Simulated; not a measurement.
Level of theory: DFT, r²SCAN, scalar-relativistic, collinear spin; plane waves to 500 eV with PAW datasets, 10×10×10 k-mesh, Gaussian smearing of 0.05 eV. The datasets are the program's generated set soft_2.

The calculation on XAl2Ga2, where X is one element, gave:

```yaml
Space_group: I4/mmm (No. 139)
Conventional_cell: a = 4.279 Å, b = 4.279 Å, c = 10.894 Å, α = 90.00°, β = 90.00°, γ = 90.00°
Volume: 19.94 Å³/atom
Band_gap: zero (metallic)
Density_of_states_at_the_Fermi_level: 0.23 states/(eV·atom)
Magnetic_state: ferromagnetic (the only order tried)
Site_spin_moments: X 6.85 μB
Spin_moment_of_the_cell: 7.08 μB
Bader_charges: Al 1.10; X 1.26; Ga -1.73 e
f_electrons_orthogonalised_atomic_orbitals: X 6.85
Formation_energy_from_the_elements_0_K_uncorrected: -0.50 eV/atom
Bulk_modulus_Birch–Murnaghan: 66 GPa
Pressure_derivative_B0′: 4.9
```

Sites: Al on 4d, X on 2a, Ga on 4e.

Problem. Which element is X?
A. Eu
B. Pm
C. Tb
D. Gd

Solution. A. X is Eu, so the compound is EuAl2Ga2.

The chain of runs began from a structure of the Materials Project database, expanded in volume; all values here are this work's own. Such entries can be computed or ordered models and not known phases.

Without a U the 4f levels of Eu lie too near the Fermi level, so their share of the states there, and what hangs on it, is overstated. These numbers lack spin–orbit coupling. The run wasn't fully tested for a lower electronic state. Site moments are of spin, integrated over atomic spheres. Only parallel moments were tried, so the real magnetic order may be another.

Timing: 6 of the runs behind this (inputs of 5 atoms) needed 1.7 to 2.2 min of wall time each (median 1.9 min), on 4 threads of Arm Neoverse V2. Launch command: `dft run input.yaml --threads 4 --pin off --max-ram 7168MiB --backend cpu --events-out ev --progress --plain --runs-dir out`. The hosts were shared, so the times are rough. The program was a development build.
